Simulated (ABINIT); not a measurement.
# TiSi (Cmmm) in ABINIT: a series of runs

Runs on TiSi. Level: PBEsol. Tasks: single point.

Everything below comes from runs of ABINIT 10.8.3 (patched build). Logs are shortened: lines on timing, memory, paths and dates and some standing lists are left out, and cuts for length are marked. The log counts tension as positive stress, the text compression.

**1. The structure**

The structure is orthorhombic, space group Cmmm (No. 65). Conventional cell: a = 3.632 Å, b = 4.235 Å, c = 3.804 Å, α = 90.00°, β = 90.00°, γ = 90.00°. Ti (site symmetry mmm) is surrounded by 8 Si at 2.63 to 2.85 Å and 4 Ti at 2.79 Å. Si (site symmetry mmm) has 8 Ti at 2.63 to 2.85 Å and 4 Si at 2.79 Å as nearest neighbours.

The cell comes from a database or a generator and needn't be the stable form of this composition.

**2. Single point, PBEsol**

run.abi

```
# Pseudopotentials
pp_dirpath "./"
pseudos "Ti.upf, Si.upf"

# Structure
acell 2.7897730971 2.7897730971 3.803934 Angstrom
rprim
     0.6510128017    -0.7590667507     0.0000000000
     0.6510128017     0.7590667507     0.0000000000
     0.0000000000     0.0000000000     1.0000000000
ntypat 2
znucl 22 14
natom 2
typat 1 2
xred
     0.5000000000     0.5000000000     0.0000000000
     0.0000000000     0.0000000000     0.5000000000
chkprim 0
chksymtnons 0
tolsym 1.0e-6

# Plane-wave basis
ecut 42.0

# k points
kptopt 1
ngkpt 10 10 7
nshiftk 1
shiftk 0.0 0.0 0.0

# Exchange and correlation
ixc -116133

# Bands and occupations
nband 12
occopt 3
tsmear 0.05 eV

# SCF cycle
nstep 100
tolvrs 1.0e-10

# Output
iomode 3
prtwf 0
prtden 0
prteig 0
prtebands 0
enunit 2
```

Potentials or basis: PseudoDojo NC SR PBEsol v0.4.1 standard.

Run with:

```console
$ abinit run.abi > log 2>&1
```

run.abo:

```text
.Version 10.8.3 of ABINIT
 Symmetries : space group Cm m m (# 65); Bravais oC (1-face-center ortho.)
================================================================================
 Values of the parameters that define the memory need of the present run
     intxc =       0    ionmov =       0      iscf =       7    lmnmax =       6
     lnmax =       6     mgfft =      45  mpssoang =       3    mqgrid =    3001
     natom =       2  nloc_mem =       1    nspden =       1   nspinor =       1
    nsppol =       1      nsym =       8    n1xccc =    2501    ntypat =       2
    occopt =       3   xclevel =       2
       mpw =        2588          nfft =       46080          nkpt =         124
================================================================================
================================================================================

--------------------------------------------------------------------------------
------------- Echo of variables that govern the present computation ------------
--------------------------------------------------------------------------------
 -outvars: echo values of preprocessed input variables --------
            acell      5.2719071069E+00  5.2719071069E+00  7.1883934610E+00 Bohr
              amu      4.78800000E+01  2.80855000E+01
          chkprim           0
      chksymtnons           0
             ecut      4.20000000E+01 Hartree
           enunit           2
                       outvar_i_n : Printing only first  50 k-points.
              ixc     -116133
                       outvar_i_n : Printing only first  50 k-points.
         kptrlatt       10    0    0      0   10    0      0    0    7
          kptrlen      5.03187542E+01
            natom           2
            nband          12
            ngfft          32      32      45
             nkpt         124
            nstep         100
             nsym           8
           ntypat           2
                       prtocc : prtvol=0, do not print more k-points.
           occopt           3
           prtden           0
        prtebands           0
           prteig           0
            prtwf           0
            rprim      6.5101280170E-01 -7.5906675070E-01  0.0000000000E+00
                       6.5101280170E-01  7.5906675070E-01  0.0000000000E+00
                       0.0000000000E+00  0.0000000000E+00  1.0000000000E+00
          spgroup          65
           tolsym      1.00000000E-06
           tolvrs      1.00000000E-10
           tsmear      1.83746611E-03 Hartree
            typat      1  2
                       outvars : Printing only first  50 k-points.
           xangst      1.8161780001E+00  0.0000000000E+00  0.0000000000E+00
                       0.0000000000E+00  0.0000000000E+00  1.9019670000E+00
            xcart      3.4320790160E+00  0.0000000000E+00  0.0000000000E+00
[... 102 lines left out ...]
    2        2.00000          1.72619614
================================================================================

 ----iterations are completed or convergence reached----

 Mean square residual over all n,k,spin=   35.199E-07; max=  70.411E-05
 reduced coordinates (array xred) for    2 atoms
       0.500000000000      0.500000000000      0.000000000000
       0.000000000000      0.000000000000      0.500000000000
 rms dE/dt=  0.0000E+00; max dE/dt=  0.0000E+00; dE/dt below (all hartree)
    1       0.000000000000      0.000000000000      0.000000000000
    2       0.000000000000      0.000000000000      0.000000000000

 cartesian coordinates (angstrom) at end:
    1      1.81617800005036     0.00000000000000     0.00000000000000
    2      0.00000000000000     0.00000000000000     1.90196700000000

 cartesian forces (hartree/bohr) at end:
    1     -0.00000000000000    -0.00000000000000    -0.00000000000000
    2     -0.00000000000000    -0.00000000000000    -0.00000000000000
 frms,max,avg= 0.0000000E+00 0.0000000E+00   0.000E+00  0.000E+00  0.000E+00 h/b

 cartesian forces (eV/Angstrom) at end:
    1     -0.00000000000000    -0.00000000000000    -0.00000000000000
    2     -0.00000000000000    -0.00000000000000    -0.00000000000000
 frms,max,avg= 0.0000000E+00 0.0000000E+00   0.000E+00  0.000E+00  0.000E+00 e/A
 length scales=  5.271907106945  5.271907106945  7.188393461029 bohr
              =  2.789773097100  2.789773097100  3.803934000000 angstroms
 Fermi (or HOMO) energy (hartree) =   0.37204   Average Vxc (hartree)=  -0.43354
 Eigenvalues (hartree) for nkpt= 124  k points:
 kpt#   1, nband= 12, wtk=  0.00143, kpt=  0.0000  0.0000  0.0000 (reduced coord)
  -1.70161   -0.83863   -0.82359   -0.81954   -0.05666    0.28463    0.31274    0.33228
   0.43466    0.45898    0.47973    0.56370
      occupation numbers for kpt#   1
   2.00000    2.00000    2.00000    2.00000    2.00000    2.00000    2.00000    2.00000
   0.00000    0.00000    0.00000    0.00000
 prteigrs : prtvol=0 or 1, do not print more k-points.

 Fermi (or HOMO) energy (eV) =  10.12375   Average Vxc (eV)= -11.79730
 Eigenvalues (   eV  ) for nkpt= 124  k points:
 kpt#   1, nband= 12, wtk=  0.00143, kpt=  0.0000  0.0000  0.0000 (reduced coord)
 -46.30322  -22.82039  -22.41100  -22.30072   -1.54180    7.74510    8.51022    9.04186
  11.82761   12.48954   13.05421   15.33900
 prteigrs : prtvol=0 or 1, do not print more k-points.

--- !EnergyTerms
iteration_state     : {dtset: 1, }
comment             : Components of total free energy in Hartree
kinetic             :  2.51905012468739E+01
hartree             :  1.49621134069083E+01
xc                  : -1.02676502985451E+01
Ewald energy        : -4.50376708147465E+01
psp_core            :  1.83405485746849E+00
local_psp           : -5.12685379178197E+01
non_local_psp       :  1.00965489087206E+00
internal            : -6.35775346289885E+01
'-kT*entropy'       : -3.22267276311012E-04
total_energy        : -6.35778568962648E+01
total_energy_eV     : -1.73004162069597E+03
band_energy         : -6.56684403431672E+00
...

 Cartesian components of stress tensor (hartree/bohr^3)
  sigma(1 1)=  1.62255621E-04  sigma(3 2)=  0.00000000E+00
  sigma(2 2)=  1.48988962E-04  sigma(3 1)=  0.00000000E+00
  sigma(3 3)=  1.32668870E-04  sigma(2 1)=  0.00000000E+00

-Cartesian components of stress tensor (GPa)         [Pressure= -4.3535E+00 GPa]
- sigma(1 1)=  4.77372519E+00  sigma(3 2)=  0.00000000E+00
- sigma(2 2)=  4.38340660E+00  sigma(3 1)=  0.00000000E+00
- sigma(3 3)=  3.90325291E+00  sigma(2 1)=  0.00000000E+00

== END DATASET(S) ==============================================================
================================================================================

 -outvars: echo values of variables after computation  --------
            acell      5.2719071069E+00  5.2719071069E+00  7.1883934610E+00 Bohr
           etotal     -6.3577856896E+01
            fcart     -0.0000000000E+00 -0.0000000000E+00 -0.0000000000E+00
                      -0.0000000000E+00 -0.0000000000E+00 -0.0000000000E+00
            rprim      6.5101280170E-01 -7.5906675070E-01  0.0000000000E+00
                       6.5101280170E-01  7.5906675070E-01  0.0000000000E+00
                       0.0000000000E+00  0.0000000000E+00  1.0000000000E+00
           strten      1.6225562144E-04  1.4898896221E-04  1.3266886992E-04
                       0.0000000000E+00  0.0000000000E+00  0.0000000000E+00
           xangst      1.8161780001E+00  0.0000000000E+00  0.0000000000E+00
                       0.0000000000E+00  0.0000000000E+00  1.9019670000E+00
             xred      5.0000000000E-01  5.0000000000E-01  0.0000000000E+00
                       0.0000000000E+00  0.0000000000E+00  5.0000000000E-01
 Calculation completed.
```

Wall time 99 s (1 thread of Intel Xeon 6975P-C (Granite Rapids), shared host); peak memory 0.12 GiB.

What came out:

```yaml
Free_energy: -1730.0416 eV
Pressure: -4.4 GPa
Band_gap_on_the_k_mesh: none (metal or under the smearing width)
Valence_electrons_inside_the_program's_atomic_spheres: Ti 9.60; Si 1.73
```

**3. Single point, PBEsol**

run.abi is that of step 2.

Potentials or basis: PseudoDojo NC SR PBEsol v0.4 stringent.

Run with:

```console
$ abinit run.abi > log 2>&1
```

It took 87 s on 1 thread of Intel Xeon 6975P-C (Granite Rapids), shared host; peak memory 0.12 GiB.

Results (log left out):

```yaml
Free_energy: -1730.0416 eV
Pressure: -4.4 GPa
Band_gap_on_the_k_mesh: none (metal or under the smearing width)
Valence_electrons_inside_the_program's_atomic_spheres: Ti 9.60; Si 1.73
```

Stress tensor (GPa, compression positive):
```
-4.77  0.00  0.00
 0.00 -4.38  0.00
 0.00  0.00 -3.90
```

Levels at points of the mesh, in eV from the Fermi level:
```
           k point  band 5  band 6  band 7  band 8  band 9  band 10  band 11  band 12
(0.00, 0.00, 0.00)  -11.67   -2.38   -1.61   -1.08    1.70     2.37     2.93     5.22
(0.50, 0.00, 0.00)   -7.57   -6.28   -2.81   -0.80    1.68     2.37     4.31     4.82
(0.50, 0.50, 0.00)   -5.76   -3.70   -1.46   -1.24   -0.83    -0.27     2.88     3.21
```

**4. Single point, PBEsol**

run.abi, as its differences from that of step 3:

```diff
@@ -2,3 +2,3 @@
 pp_dirpath "./"
-pseudos "Ti.upf, Si.upf"
+pseudos "Ti.GGA_PBE-JTH.xml, Si.GGA_PBE-JTH.xml"
 
@@ -22,3 +22,5 @@
 # Plane-wave basis
-ecut 42.0
+ecut 15.0
+pawecutdg 30.0
+pawxcdev 0
 
@@ -40,3 +42,3 @@
 nstep 100
-tolvrs 1.0e-10
+tolvrs 1.0e-9
```

Potentials or basis: JTH PAW PBE v2.0.

Run with:

```console
$ abinit run.abi > log 2>&1
```

It took 84 s on 1 thread of Intel Xeon 6975P-C (Granite Rapids), shared host; peak memory 0.12 GiB.

It converged, with:

```
Free energy                                           : -1703.9428 eV
Pressure                                              : -4.0 GPa
Band gap on the k mesh                                : none (metal or under the smearing width)
Valence electrons inside the program's atomic spheres : Ti 10.30; Si 1.51
```

Stress tensor (GPa, compression positive):
```
-4.44  0.00  0.00
 0.00 -4.07  0.00
 0.00  0.00 -3.50
```

Levels at points of the mesh, in eV from the Fermi level:
```tsv
k point	band 6	band 7	band 8	band 9	band 10	band 11
(0.00, 0.00, 0.00)	-2.38	-1.61	-1.09	1.71	2.37	2.93
(0.50, 0.00, 0.00)	-6.29	-2.82	-0.81	1.68	2.36	4.30
(0.50, 0.50, 0.00)	-3.70	-1.47	-1.24	-0.82	-0.27	2.89
```

Caveat: the PAW data sets were made with another functional, which shifts forces and pressure a little.

**5. Summary**

| potentials or basis | cutoff (eV) | fine-grid cutoff | gap on the mesh (eV) | pressure (GPa) |
| --- | --- | --- | --- | --- |
| PseudoDojo NC SR PBEsol v0.4.1 standard | 1143 | - | none | -4.4 |
| PseudoDojo NC SR PBEsol v0.4 stringent | 1143 | - | none | -4.4 |
| JTH PAW PBE v2.0 | 408 | 816.342 eV | none | -4.0 |

Alike in all rows: task single point; level PBEsol; no spin polarisation; cell as given; k mesh 10 × 10 × 7; smearing fermi-dirac 0.05 eV.

Caveats: the PAW data sets were made with another functional, which shifts forces and pressure a little (some runs).

Absolute energies hang on the potentials; compare differences alone.
